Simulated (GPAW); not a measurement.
Crystal: MnAu.

```
CELL_PARAMETERS angstrom
6.37745 0.00000 0.00000
0.00000 3.18872 0.00000
0.00000 0.00000 3.30986
ATOMIC_POSITIONS crystal
Au 0.00000 0.00000 0.00000
Au 0.50000 0.00000 0.00000
Mn 0.25000 0.50000 0.50000
Mn 0.75000 0.50000 0.50000
```

The cell comes from a database or a generator and needn't be the stable form of this composition.

Base run:

```yaml
Program: GPAW 26.7.0
Functional: PBEsol
Potentials_or_basis: PAW data sets generated in the run's folder for this functional
Cutoff: 600 eV
Basis: pw
k_mesh: 3 × 6 × 6
Occupations: fermi-dirac, width 0.05 eV
Spin: collinear spin, ferromagnetic start
Starting_moments: "[0.0, 0.0, 4.0, 4.0] μB"
```

Its results: band gap on the k mesh none (metal or under the smearing width); pressure -6.8 GPa.

Problem. After a change of settings the same cell gave: band gap on the k mesh none (metal or under the smearing width); pressure -24.9 GPa. Which change was it?
A. spin from collinear spin, ferromagnetic start to collinear spin, antiferromagnetic start; moments at the start from [0.0, 0.0, 4.0, 4.0] to [0.0, 0.0, 4.0, -4.0]
B. moments at the start from [0.0, 0.0, 4.0, 4.0] to [0.0, 0.0, 5.5, 5.5]
C. spin from collinear spin, ferromagnetic start to collinear spin, antiferromagnetic start; moments at the start from [0.0, 0.0, 4.0, 4.0] to [0.0, 0.0, 5.5, -5.5]
D. spin from collinear spin, ferromagnetic start to no spin polarisation

Solution. D.

Caveats: with these Cu and Au data sets, volumes or pressures lay over 1.5 % or 2 GPa off other programs in two to four cells of ten.

Timing: 5 timed runs behind this (PBEsol single point; inputs of 4 atoms) took 44 to 85 s of wall time each (median 77 s), on one thread of Intel Xeon 6975P-C (Granite Rapids). The hosts were shared with other jobs, which can slow a run.
